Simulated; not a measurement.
# Ni3Sn: how settings move the results

This session on Ni3Sn sets out to see how the occupation rule and width moves the results.

Program: an electronic-structure code. Level of theory: DFT PBE, scalar-relativistic, plane waves, PAW. These are calculated values, not measurements.

**1. The system as given**

It takes space group Fm-3m (No. 225, cubic). The conventional cell has a = 5.980 Å, b = 5.980 Å, c = 5.980 Å, α = 90.00°, β = 90.00°, γ = 90.00°. Ni (site symmetry m-3m) has 8 Ni at 2.59 Å as nearest neighbours. Ni (site symmetry -43m) is surrounded by 4 Ni at 2.59 Å and 4 Sn at 2.59 Å. Sn (site symmetry m-3m) is surrounded by 8 Ni at 2.59 Å.

Structure file:

```
CELL_PARAMETERS angstrom
0.00000 2.99000 2.99000
2.99000 0.00000 2.99000
2.99000 2.99000 0.00000
ATOMIC_POSITIONS crystal
Ni 0.50000 0.50000 0.50000
Ni 0.25000 0.25000 0.25000
Ni 0.75000 0.75000 0.75000
Sn 0.00000 0.00000 0.00000
```

The structure comes from the Crystallography Open Database; it is used as listed.

**2. The base input**

Contents of input.yaml:

```yaml
crystal:
  lattice:
    - [0.0, 2.99, 2.99]
    - [2.99, 0.0, 2.99]
    - [2.99, 2.99, 0.0]
  atoms:
    - { symbol: Ni, position: [0.5, 0.5, 0.5] }
    - { symbol: Ni, position: [0.25, 0.25, 0.25] }
    - { symbol: Ni, position: [0.75, 0.75, 0.75] }
    - { symbol: Sn, position: [0.0, 0.0, 0.0] }
basis:
  ecutwfc: 420
kpoints:
  mp_grid: { grid: [12, 12, 12] }
hamiltonian:
  xc: pbe
scf:
  occupations: { method: gaussian, width: 0.1 }
output:
  forces: true
  stress: true
  eigenvalues: true
  populations: true
  write_density: true
  write_potential: true
  elf: true
  volumetric_format: npy
```

It was run beforehand and gave: -5885.9633 eV/atom at zero smearing, pressure -3.26 GPa, largest force 0.000 eV/Å, no gap on the mesh, in 7 SCF cycles and 8.7 s.

**3. Occupation rule and width: Gaussian 0.01 eV**

Changes to input.yaml since step 2:

```diff
@@ -17,3 +17,3 @@
 scf:
-  occupations: { method: gaussian, width: 0.1 }
+  occupations: { method: gaussian, width: 0.01 }
 output:
@@ -22,6 +22 @@
   eigenvalues: true
-  populations: true
-  write_density: true
-  write_potential: true
-  elf: true
-  volumetric_format: npy
```

Command:

```sh
> dft run input.yaml --threads 1 --pin off --max-ram 2560MiB --backend cpu --events-out ev --progress --plain --runs-dir out
```

Output, shortened:

```text
Warning: RAYON_NUM_THREADS=1 ignored (pool sized by the plan → 1); use --threads N
[...]
Pseudopotentials: kind: paw
Pseudopotential: Ni, paw, valence charge 18, recommended cutoff 420 eV (normal), Ni.paw
Pseudopotential: Sn, paw, valence charge 14, recommended cutoff 420 eV (normal), Sn.paw
Functional definition: PBE
[...]
Crystal: 4 atoms, lattice volume = 53.462 Å³
Basis set: ecut = 420 eV, 1037 PW (Γ), exchange–correlation on 60×60×60 points (8 copies of the dense FFT grid, shifted against one another)
Bands: 41, of which v1, the nominal top of the filled ones, is band 34 counted from 1 (33 counted from 0)
Symmetry: 48 space group operations
Space group: Fm-3m (ITA 225), of the structure as read, at distance tolerance 3.8e-5 Å
k-points: 72 of 1728
[...]
SCF iter   1: F=—  HF=-23543.854985 eV  |F-HF|=—  |Δ(HF+E_count)|=         —  Δρ=3.86e-3  dr2=5.21e-3  ethr=1.77e-3  ⟨swp⟩=6.1  Hψ=10646  notcnv=0
[...]
SCF iter   7: F=-23543.853743 eV  HF=-23543.853743 eV  |F-HF|=6.32e-9  |Δ(HF+E_count)|=   1.09e-8  Δρ=5.12e-6  dr2=1.13e-8  ethr=1.47e-10  ⟨swp⟩=3.8  Hψ=8365  notcnv=0
[...]
SCF converged after 7 iterations
Free energy (F): -23543.853743 eV
[...]
E sigma→0 (E₀):  -23543.853668 eV
Entropy (-TS):   -0.000149 eV (-0.037 meV/atom)
Fermi energy:    16.774813 eV
[...]
--- Forces (eV/Å), atoms counted from 1 ---
  atom   1  Ni     0.00000000    -0.00000000     0.00000000
  atom   2  Ni    -0.00000000    -0.00000000    -0.00000000
  atom   3  Ni     0.00000000     0.00000000     0.00000000
  atom   4  Sn    -0.00000000     0.00000000    -0.00000000
[...]
--- Stress (GPa, compression-positive) ---
       -3.274123      -0.000000       0.000000
       -0.000000      -3.274123      -0.000000
       -0.000000       0.000000      -3.274123
  P = ⅓ Tr σ = -3.2741 GPa (-32.741 kbar)
--- Band table (eV; the first three rows and the last of 72) ---
[...]
```

Run time: 6.3 s. Hardware: 1 thread of Intel Xeon Platinum 8375C at 2.90GHz (Ice Lake), shared host; peak memory 0.48 GiB.

This run gives -5885.9634 eV/atom at zero smearing, pressure -3.27 GPa and no gap on the mesh.

**4. Occupation rule and width: Gaussian 0.02 eV**

Changes to input.yaml since step 3:

```diff
@@ -17,3 +17,3 @@
 scf:
-  occupations: { method: gaussian, width: 0.01 }
+  occupations: { method: gaussian, width: 0.02 }
 output:
```

Command:

```sh
> dft run input.yaml --threads 1 --pin off --max-ram 2560MiB --backend cpu --events-out ev --progress --plain --runs-dir out
```

Output, shortened:

```text
[...]
SCF converged after 6 iterations
Free energy (F): -23543.853923 eV
[...]
E sigma→0 (E₀):  -23543.853716 eV
Entropy (-TS):   -0.000413 eV (-0.103 meV/atom)
Fermi energy:    16.779026 eV
[...]
--- Forces (eV/Å), atoms counted from 1 ---
  atom   1  Ni     0.00000000     0.00000000    -0.00000000
  atom   2  Ni     0.00000000     0.00000000    -0.00000000
  atom   3  Ni     0.00000000    -0.00000000    -0.00000000
  atom   4  Sn    -0.00000000     0.00000000    -0.00000000
[...]
--- Stress (GPa, compression-positive) ---
       -3.275602       0.000000       0.000000
        0.000000      -3.275602      -0.000000
        0.000000      -0.000000      -3.275602
  P = ⅓ Tr σ = -3.2756 GPa (-32.756 kbar)
--- Band table (eV; the first three rows and the last of 72) ---
[...]
```

It took 6 s on 1 thread of Intel Xeon Platinum 8375C at 2.90GHz (Ice Lake), shared host; peak memory 0.48 GiB.

This run gives -5885.9634 eV/atom at zero smearing, pressure -3.28 GPa and no gap on the mesh.

**5. Occupation rule and width set to Gaussian 0.05 eV**

Changes to input.yaml since step 4:

```diff
@@ -17,3 +17,3 @@
 scf:
-  occupations: { method: gaussian, width: 0.02 }
+  occupations: { method: gaussian, width: 0.05 }
 output:
```

Command:

```sh
> dft run input.yaml --threads 1 --pin off --max-ram 2560MiB --backend cpu --events-out ev --progress --plain --runs-dir out
```

Output, shortened:

```text
[...]
SCF converged after 7 iterations
Free energy (F): -23543.855058 eV
[...]
E sigma→0 (E₀):  -23543.853583 eV
Entropy (-TS):   -0.002951 eV (-0.738 meV/atom)
Fermi energy:    16.785839 eV
[...]
--- Forces (eV/Å), atoms counted from 1 ---
  atom   1  Ni     0.00000000    -0.00000000    -0.00000000
  atom   2  Ni    -0.00000000     0.00000000     0.00000000
  atom   3  Ni     0.00000000     0.00000000     0.00000000
  atom   4  Sn    -0.00000000    -0.00000000    -0.00000000
[...]
--- Stress (GPa, compression-positive) ---
       -3.275215       0.000000       0.000000
        0.000000      -3.275215      -0.000000
        0.000000       0.000000      -3.275215
  P = ⅓ Tr σ = -3.2752 GPa (-32.752 kbar)
--- Band table (eV; the first three rows and the last of 72) ---
[...]
```

Wall time 6.8 s (1 thread of Intel Xeon Platinum 8375C at 2.90GHz (Ice Lake), shared host); peak memory 0.47 GiB.

This run gives -5885.9634 eV/atom at zero smearing, pressure -3.28 GPa and no gap on the mesh.

**6. Occupation rule and width set to Gaussian 0.2 eV**

Changes to input.yaml since step 5:

```diff
@@ -17,3 +17,3 @@
 scf:
-  occupations: { method: gaussian, width: 0.05 }
+  occupations: { method: gaussian, width: 0.2 }
 output:
```

Command:

```sh
> dft run input.yaml --threads 1 --pin off --max-ram 2560MiB --backend cpu --events-out ev --progress --plain --runs-dir out
```

Output, shortened:

```text
Warning: RAYON_NUM_THREADS=1 ignored (pool sized by the plan → 1); use --threads N
[...]
[... 4 set-up lines as earlier in the session ...]
[...]
Crystal: 4 atoms, lattice volume = 53.462 Å³
Basis set: ecut = 420 eV, 1037 PW (Γ), exchange–correlation on 60×60×60 points (8 copies of the dense FFT grid, shifted against one another)
Bands: 41, of which v1, the nominal top of the filled ones, is band 34 counted from 1 (33 counted from 0)
[... 2 set-up lines as earlier in the session ...]
k-points: 72 of 1728
[...]
SCF iter   1: F=—  HF=-23543.882098 eV  |F-HF|=—  |Δ(HF+E_count)|=         —  Δρ=4.74e-3  dr2=9.88e-3  ethr=1.77e-3  ⟨swp⟩=5.5  Hψ=10376  notcnv=0
[...]
SCF iter   7: F=-23543.880774 eV  HF=-23543.880774 eV  |F-HF|=3.07e-9  |Δ(HF+E_count)|=   2.06e-8  Δρ=3.83e-6  dr2=5.91e-9  ethr=1.47e-10  ⟨swp⟩=7.5  Hψ=12431  notcnv=0
[...]
SCF converged after 7 iterations
Free energy (F): -23543.880774 eV
[...]
E sigma→0 (E₀):  -23543.851348 eV
Entropy (-TS):   -0.058851 eV (-14.713 meV/atom)
Fermi energy:    16.790247 eV
[...]
--- Forces (eV/Å), atoms counted from 1 ---
  atom   1  Ni     0.00000000     0.00000000    -0.00000000
  atom   2  Ni     0.00000000    -0.00000000     0.00000000
  atom   3  Ni    -0.00000000    -0.00000000     0.00000000
  atom   4  Sn    -0.00000000     0.00000000     0.00000000
[...]
--- Stress (GPa, compression-positive) ---
       -3.160517       0.000000      -0.000000
        0.000000      -3.160517       0.000000
        0.000000      -0.000000      -3.160517
  P = ⅓ Tr σ = -3.1605 GPa (-31.605 kbar)
--- Band table (eV; the first three rows and the last of 72) ---
[...]
```

Run time: 7.9 s. Hardware: 1 thread of Intel Xeon Platinum 8375C at 2.90GHz (Ice Lake), shared host; peak memory 0.48 GiB.

This run gives -5885.9628 eV/atom at zero smearing, pressure -3.16 GPa and no gap on the mesh.

**7. Occupation rule and width set to Gaussian 0.5 eV**

Changes to input.yaml since step 6:

```diff
@@ -17,3 +17,3 @@
 scf:
-  occupations: { method: gaussian, width: 0.2 }
+  occupations: { method: gaussian, width: 0.5 }
 output:
```

Command:

```sh
> dft run input.yaml --threads 1 --pin off --max-ram 2560MiB --backend cpu --events-out ev --progress --plain --runs-dir out
```

Output, shortened:

```text
[...]
SCF converged after 7 iterations
Free energy (F): -23544.060873 eV
[...]
E sigma→0 (E₀):  -23543.827559 eV
Entropy (-TS):   -0.466628 eV (-116.657 meV/atom)
Fermi energy:    16.856932 eV
[...]
--- Forces (eV/Å), atoms counted from 1 ---
  atom   1  Ni     0.00000000     0.00000000    -0.00000000
  atom   2  Ni     0.00000000     0.00000000     0.00000000
  atom   3  Ni    -0.00000000     0.00000000    -0.00000000
  atom   4  Sn    -0.00000000    -0.00000000    -0.00000000
[...]
--- Stress (GPa, compression-positive) ---
       -2.212687       0.000000       0.000000
        0.000000      -2.212687       0.000000
        0.000000       0.000000      -2.212687
  P = ⅓ Tr σ = -2.2127 GPa (-22.127 kbar)
--- Band table (eV; the first three rows and the last of 72) ---
[...]
```

It took 7.4 s on 1 thread of Intel Xeon Platinum 8375C at 2.90GHz (Ice Lake), shared host; peak memory 0.48 GiB.

Read-out: -5885.9569 eV/atom at zero smearing, pressure -2.21 GPa and no gap on the mesh.

**8. Occupation rule and width: Methfessel–Paxton 0.02 eV**

Changes to input.yaml since step 7:

```diff
@@ -17,3 +17,3 @@
 scf:
-  occupations: { method: gaussian, width: 0.5 }
+  occupations: { method: methfessel_paxton, width: 0.02 }
 output:
```

Command:

```sh
> dft run input.yaml --threads 1 --pin off --max-ram 2560MiB --backend cpu --events-out ev --progress --plain --runs-dir out
```

Output, shortened:

```text
Warning: RAYON_NUM_THREADS=1 ignored (pool sized by the plan → 1); use --threads N
[...]
[... 4 set-up lines as earlier in the session ...]
[...]
Crystal: 4 atoms, lattice volume = 53.462 Å³
Basis set: ecut = 420 eV, 1037 PW (Γ), exchange–correlation on 60×60×60 points (8 copies of the dense FFT grid, shifted against one another)
Bands: 41, of which v1, the nominal top of the filled ones, is band 34 counted from 1 (33 counted from 0)
[... 2 set-up lines as earlier in the session ...]
k-points: 72 of 1728
[...]
SCF iter   1: F=—  HF=-23543.854936 eV  |F-HF|=—  |Δ(HF+E_count)|=         —  Δρ=3.86e-3  dr2=5.25e-3  ethr=1.77e-3  ⟨swp⟩=6.1  Hψ=10643  notcnv=0  defer=1
[...]
SCF converged after 7 iterations
Stability not checked: this state was not tested for a lower state beside it, because cold or Methfessel-Paxton smearing, or corrected tetrahedra, fill the levels in a way that the test cannot read (fill_not_monotonic; see scf.lower_state_search)
Free energy (F): -23543.853694 eV
[...]
E sigma→0 (E₀):  -23543.853683 eV
Entropy (-TS):   -0.000047 eV (-0.012 meV/atom)
Fermi energy:    16.774744 eV
[...]
--- Forces (eV/Å), atoms counted from 1 ---
  atom   1  Ni     0.00000000    -0.00000000     0.00000000
  atom   2  Ni    -0.00000000     0.00000000    -0.00000000
  atom   3  Ni    -0.00000000    -0.00000000    -0.00000000
  atom   4  Sn    -0.00000000     0.00000000     0.00000000
[...]
--- Stress (GPa, compression-positive) ---
       -3.275565      -0.000000       0.000000
       -0.000000      -3.275565       0.000000
       -0.000000       0.000000      -3.275565
  P = ⅓ Tr σ = -3.2756 GPa (-32.756 kbar)
--- Band table (eV; the first three rows and the last of 72) ---
[...]
```

It took 6.5 s on 1 thread of Intel Xeon Platinum 8375C at 2.90GHz (Ice Lake), shared host; peak memory 0.48 GiB.

This run gives -5885.9634 eV/atom at zero smearing, pressure -3.28 GPa and no gap on the mesh.

**9. Occupation rule and width set to Methfessel–Paxton 0.05 eV**

Changes to input.yaml since step 8:

```diff
@@ -17,3 +17,3 @@
 scf:
-  occupations: { method: methfessel_paxton, width: 0.02 }
+  occupations: { method: methfessel_paxton, width: 0.05 }
 output:
```

Command:

```sh
> dft run input.yaml --threads 1 --pin off --max-ram 2560MiB --backend cpu --events-out ev --progress --plain --runs-dir out
```

Output, shortened:

```text
Warning: RAYON_NUM_THREADS=1 ignored (pool sized by the plan → 1); use --threads N
[...]
[... 4 set-up lines as earlier in the session ...]
[...]
Crystal: 4 atoms, lattice volume = 53.462 Å³
Basis set: ecut = 420 eV, 1037 PW (Γ), exchange–correlation on 60×60×60 points (8 copies of the dense FFT grid, shifted against one another)
Bands: 41, of which v1, the nominal top of the filled ones, is band 34 counted from 1 (33 counted from 0)
[... 2 set-up lines as earlier in the session ...]
k-points: 72 of 1728
[...]
SCF iter   1: F=—  HF=-23543.854673 eV  |F-HF|=—  |Δ(HF+E_count)|=         —  Δρ=3.95e-3  dr2=5.72e-3  ethr=1.77e-3  ⟨swp⟩=6.1  Hψ=10815  notcnv=0  defer=4
[...]
SCF converged after 5 iterations
Stability not checked: this state was not tested for a lower state beside it, because cold or Methfessel-Paxton smearing, or corrected tetrahedra, fill the levels in a way that the test cannot read (fill_not_monotonic; see scf.lower_state_search)
Free energy (F): -23543.853575 eV
[...]
E sigma→0 (E₀):  -23543.853651 eV
Entropy (-TS):   0.000304 eV (0.076 meV/atom)
Fermi energy:    16.785188 eV
[...]
--- Forces (eV/Å), atoms counted from 1 ---
  atom   1  Ni     0.00000000    -0.00000000    -0.00000000
  atom   2  Ni     0.00000000     0.00000000     0.00000000
  atom   3  Ni     0.00000000    -0.00000000     0.00000000
  atom   4  Sn    -0.00000000     0.00000000    -0.00000000
[...]
--- Stress (GPa, compression-positive) ---
       -3.278037       0.000000       0.000000
        0.000000      -3.278037      -0.000000
        0.000000       0.000000      -3.278037
  P = ⅓ Tr σ = -3.2780 GPa (-32.780 kbar)
--- Band table (eV; the first three rows and the last of 72) ---
[...]
```

Wall time 5.6 s (1 thread of Intel Xeon Platinum 8375C at 2.90GHz (Ice Lake), shared host); peak memory 0.48 GiB.

Result: -5885.9634 eV/atom at zero smearing, pressure -3.28 GPa and no gap on the mesh.

(Continued in part 2 of 2.)
